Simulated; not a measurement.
## Where the states of RbH lie

Space group Fm-3m (No. 225). a = 6.037 Å, b = 6.037 Å, c = 6.037 Å, α = 90.00°, β = 90.00°, γ = 90.00°
```tsv
atom	site	symmetry	x	y	z
Rb	4a	m-3m	0.0000	0.0000	0.0000
H	4b	m-3m	0.5000	0.0000	0.0000
```

The runs use the primitive cell with vectors (0.000, 3.018, 3.018), (3.018, 0.000, 3.018), (3.018, 3.018, 0.000) Å, to which the k mesh refers.

The cell is COD entry 9008709, as deposited and not checked against the literature; nothing was relaxed.

The calculation used DFT, PBEsol, all-electron LAPW, scalar-relativistic.

Settings: a Γ-centred 9×9×9 k mesh, Fermi–Dirac smearing of 0.01 eV, basis error target 1 meV/atom, no spin polarisation.

States per eV and cell, averaged over 0.4 eV, from -10.6 to 5.6 eV, with energies (bin centres) from the valence-band top; empty bins are left out. The partial columns, the largest 3 alone, are projections on Löwdin-orthogonalised atomic shells (those that the program's projection atoms carry: the occupied ones and, for some elements, an empty d or f shell; other empty shells have no column), summed over atoms of an element. Weights on diffuse s and p shells depend on that basis and aren't pure angular character.

```json
{"E (eV)": "-10.5", "total": "4.34", "Rb 4p": "4.23", "H 1s": "0.06", "Rb 5s": "0.05"}
{"E (eV)": "-10.1", "total": "10.66", "Rb 4p": "10.62", "H 1s": "0.01", "Rb 5s": "0.02"}
{"E (eV)": "-1.7", "total": "0.12", "Rb 4p": "0.00", "H 1s": "0.04", "Rb 5s": "0.06"}
{"E (eV)": "-1.3", "total": "0.32", "Rb 4p": "0.01", "H 1s": "0.15", "Rb 5s": "0.15"}
{"E (eV)": "-0.9", "total": "0.74", "Rb 4p": "0.02", "H 1s": "0.46", "Rb 5s": "0.24"}
{"E (eV)": "-0.5", "total": "2.80", "Rb 4p": "0.06", "H 1s": "2.35", "Rb 5s": "0.30"}
{"E (eV)": "-0.1", "total": "1.03", "Rb 4p": "0.03", "H 1s": "0.92", "Rb 5s": "0.05"}
{"E (eV)": "2.7", "total": "0.01", "Rb 4p": "0.00", "H 1s": "0.00", "Rb 5s": "0.01"}
{"E (eV)": "3.1", "total": "0.33", "Rb 4p": "0.00", "H 1s": "0.01", "Rb 5s": "0.26"}
{"E (eV)": "3.5", "total": "0.72", "Rb 4p": "0.00", "H 1s": "0.05", "Rb 5s": "0.50"}
{"E (eV)": "3.9", "total": "1.29", "Rb 4p": "0.01", "H 1s": "0.09", "Rb 5s": "0.81"}
{"E (eV)": "4.3", "total": "1.63", "Rb 4p": "0.01", "H 1s": "0.11", "Rb 5s": "0.66"}
{"E (eV)": "4.7", "total": "1.22", "Rb 4p": "0.00", "H 1s": "0.09", "Rb 5s": "0.26"}
{"E (eV)": "5.1", "total": "2.72", "Rb 4p": "0.00", "H 1s": "0.07", "Rb 5s": "0.23"}
{"E (eV)": "5.5", "total": "1.11", "Rb 4p": "0.00", "H 1s": "0.05", "Rb 5s": "0.06"}
```

Q: Which of the resolved shells contributes most in the top eV of the valence band?

A: H 1s, with 83 % of all states there; Rb 5s follows with 11 %.

Time and hardware: the run behind this (2 atoms in its input) took 4.5 s on one thread of Arm Neoverse V1, with a peak memory of 0.22 GiB. Command: `dft run input.yaml --threads 1 --pin off --max-ram 3072MiB --backend cpu --events-out ev --progress --plain --runs-dir out`. The host was shared, so the time is rough. The program was a development build.
